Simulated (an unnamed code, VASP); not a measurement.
This is a calculation of Cu2O (Cuprite) for VASP 6.6.1.

Contents of INCAR:

```
SYSTEM = Cu2O
PREC     = Accurate       ! precision mode
ENCUT    = 600            ! plane-wave cutoff, eV
EDIFF    = 1E-7           ! SCF threshold, eV
ISMEAR   = -1             ! smearing method
SIGMA    = 0.05           ! smearing width, eV
LREAL    = .False.        ! projectors in reciprocal space
LASPH    = .True.         ! aspherical terms in the spheres
NELM     = 100            ! most SCF steps
ALGO     = Fast           ! electronic algorithm
ISIF     = 3              ! what is computed and relaxed
LWAVE    = .False.        ! write WAVECAR
LCHARG   = .False.        ! write CHGCAR
GGA      = PS             ! functional
IVDW     = 13             ! dispersion correction
IBRION   = 2              ! ionic algorithm
NSW      = 40             ! ionic steps
EDIFFG   = -0.01          ! ionic threshold
```

File KPOINTS:

```
regular mesh
0
Gamma
  6 6 6
  0 0 0
```

Contents of POSCAR:

```
Cu2O
1.0
    4.2600000000      0.0000000000      0.0000000000
    0.0000000000      4.2600000000      0.0000000000
    0.0000000000      0.0000000000      4.2600000000
Cu O
4 2
Direct
    0.7500000000      0.2500000000      0.7500000000
    0.7500000000      0.7500000000      0.2500000000
    0.2500000000      0.7500000000      0.7500000000
    0.2500000000      0.2500000000      0.2500000000
    0.5000000000      0.5000000000      0.5000000000
    0.0000000000      0.0000000000      0.0000000000
```

Potentials or basis: VASP PAW PBE potentials, release 64 (Cu, O).

The run is started by

```bash
$ cat potpaw_PBE.64/Cu/POTCAR potpaw_PBE.64/O/POTCAR > POTCAR
$ mpirun -np 1 vasp_std > vasp.out
```

Question: Set up the same calculation for the unnamed code. Potentials there: unnamed-code PAW.

Answer: As run (the cutoff follows the program's own potentials):

File input.yaml:

```yaml
crystal:
  lattice:
    - [4.26, 0.0, 0.0]
    - [0.0, 4.26, 0.0]
    - [0.0, 0.0, 4.26]
  atoms:
    - { symbol: Cu, position: [0.75, 0.25, 0.75] }
    - { symbol: Cu, position: [0.75, 0.75, 0.25] }
    - { symbol: Cu, position: [0.25, 0.75, 0.75] }
    - { symbol: Cu, position: [0.25, 0.25, 0.25] }
    - { symbol: O, position: [0.5, 0.5, 0.5] }
    - { symbol: O, position: [0.0, 0.0, 0.0] }
hamiltonian:
  xc: pbesol
  pseudopotentials: { kind: paw }
  dispersion: d4
kpoints:
  mp_grid: { grid: [6, 6, 6] }
scf:
  occupations: { method: fermi_dirac, width: 0.05 }
output:
  forces: true
  stress: true
relax:
  f_tol: 0.01
  max_steps: 40
  cell: { stress_tol: 0.05 }
```

Potentials or basis: unnamed-code PAW.

The run is started by

```sh
$ dft run input.yaml --threads 2 --pin off --max-ram 5632MiB --backend cpu --events-out ev --progress --plain --runs-dir out
```

Both were run:

|  | VASP | unnamed code | unnamed code less VASP |
| --- | --- | --- | --- |
| relaxed volume (Å³/atom) | 12.41 | 12.33 | -0.073 |
| relaxed cell length with the largest relative difference (Å) | 4.207 | 4.198 | -0.0083 |
| energy change over the relaxation (meV/atom) | -7 | -10 | -2.5 |

The two sets of potentials don't hold the same shells in valence.

Caveats: the PAW data sets were made with another functional, which shifts forces and pressure a little (VASP); the plane-wave basis is chosen anew once the cell has moved, so the energies of steps on either side of that aren't comparable (unnamed code); the pressure holds a Pulay correction of +0.4 GPa for the finite cutoff (unnamed code); the PAW data sets come from PBE, with cores solved anew for the run's functional, which leaves a small shift of forces and pressure (unnamed code). A k mesh can miss the band edges.

Cost of the runs:

- unnamed code: 33 s of wall time on 2 threads of an Intel Xeon at 2.5 GHz (Skylake/Cascade Lake), started by `dft run input.yaml --threads 2 --pin off --max-ram 5632MiB --backend cpu --events-out ev --progress --plain --runs-dir out`.

Each run was timed once on a host shared with other jobs, which can slow it. The unnamed code's time covers its whole relaxation, of 7 steps. The unnamed code was a development build.
